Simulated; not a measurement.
## Two states of EuAg$_{2}$

```
Ag Eu
1.0
    -2.36606    3.72537    4.06211
     2.36606   -3.72537    4.06211
     2.36606    3.72537   -4.06211
Ag Eu
4 2
Direct
  0.23000 0.17000 0.06000
  0.61000 0.17000 0.44000
  0.77000 0.83000 0.94000
  0.39000 0.83000 0.56000
  0.79000 0.54000 0.25000
  0.21000 0.46000 0.75000
```

Level: PBE; 420 eV; 5×5×5 Γ-centred mesh; gaussian occupations (width 0.0799 eV); the program, fixed geometry.

State A: Eu5 up, Eu6 up (collinear spin). State B: Eu5 up, Eu6 down (collinear spin).

Question: Compare the two self-consistent states.

Answer: State A is lower by 3.1 meV an atom at zero smearing. So small a gap isn't resolved on this mesh where a state is a metal.

```json
{"state": "A", "free energy (meV/atom)": "0.0", "largest moment in a small sphere (μB)": "6.80", "net moment (μB/cell)": "14.12", "gap on mesh (eV)": "metal", "pressure (GPa)": "2.9", "largest force (eV/Å)": "0.60"}
{"state": "B", "free energy (meV/atom)": "3.2", "largest moment in a small sphere (μB)": "6.78", "net moment (μB/cell)": "0.00", "gap on mesh (eV)": "metal", "pressure (GPa)": "2.9", "largest force (eV/Å)": "0.59"}
```

Origin: a database entry at a rescaled volume. Caveats: the k mesh is coarse if the cell is a metal; f shells without a U or exact exchange are poorly placed.

Time and hardware: of two timed runs behind this (inputs of 6 atoms), the shorter took 2 min of wall time and the longer 2.1 min, on one thread of Arm Neoverse V2. Launch command: `dft run input.yaml --threads 1 --pin off --max-ram 2560MiB --backend cpu --events-out ev --progress --plain --runs-dir out`. The hosts were shared, so the times are rough. The program was a development build.
